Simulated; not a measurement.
Theory: DFT PBE, scalar-relativistic, plane waves, PAW. Settings: cutoff 420 eV, Γ-centred meshes spaced at most about 0.3 Å⁻¹, and about 0.25 Å⁻¹ or finer for metals (2π included), Gaussian smearing. Spin is collinear.

Temperature and zero-point effects are left out.

Two forms of FeGe were relaxed alike.

A. (parallel moments up to 1.7 μB)

```xyz
2
Lattice="2.9915 0.0000 0.0000 -1.4958 2.5907 0.0000 0.0000 0.0000 3.4861" Properties=species:S:1:pos:R:3 pbc="T T T"
Ge    0.0000    0.0000    0.0000
Fe    1.4958    0.8636    1.7431
```

B. (parallel moments up to 1.5 μB)

```xyz
8
Lattice="5.9439 -1.9606 0.0000 5.9439 1.9606 0.0000 -1.1862 0.0000 4.7398" Properties=species:S:1:pos:R:3 pbc="T T T"
Ge    1.1866    0.0000    4.0013
Ge    9.5149    0.0000    0.7385
Ge    4.2825    0.0000    3.3165
Ge    6.4191    0.0000    1.4233
Fe    0.0000    0.0000    0.0000
Fe   -0.5931    0.0000    2.3699
Fe    8.6936    0.0000    3.0294
Fe    2.0080    0.0000    1.7104
```

Question: Which form is favoured at zero pressure, and by what margin per atom?

Answer: B is lower, by 107 meV/atom. A has the tungsten carbide type, space group P-6m2 (No. 187), 13.5 Å³/atom and no gap on its mesh; B has space group C2/m (No. 12), 13.8 Å³/atom and no gap. Counting Ge atoms around Fe (those within 1.25 times the shortest such distance or 1.15 times the sum of covalent radii, 1.27 where that leaves under three; a slash parts the counts of unlike sites), A has Fe 6 and B has Fe 6/7. In A, around Ge lie 6 Fe at 2.45 Å; around Fe lie 6 Ge at 2.45 Å. In B, around Ge on its first site lie 4 Fe at 2.41–2.49 Å, 2 Fe at 2.69 Å and 2 Ge at 2.73 Å; Ge on its second site has 6 Fe at 2.43–2.51 Å and 1 Fe at 2.78 Å; Fe on a site of symmetry 2/m has 2 Fe at 2.44 Å, 6 Ge at 2.47–2.49 Å and 2 Fe at 2.64 Å; 2 more sites not described. Origin: A, invented; B, reached from a Materials Project cell. The lowest form computed isn't among them: it has the CoSn type, space group P6/mmm (No. 191), 14.4 Å³/atom, is reached from a Materials Project cell and lies 23 meV/atom below the best shown.

The magnetic state reached may not be the lowest. Cells relaxed within their symmetry can be saddle points. Some candidate types were left out of the draw beforehand, so a known form may be missing.
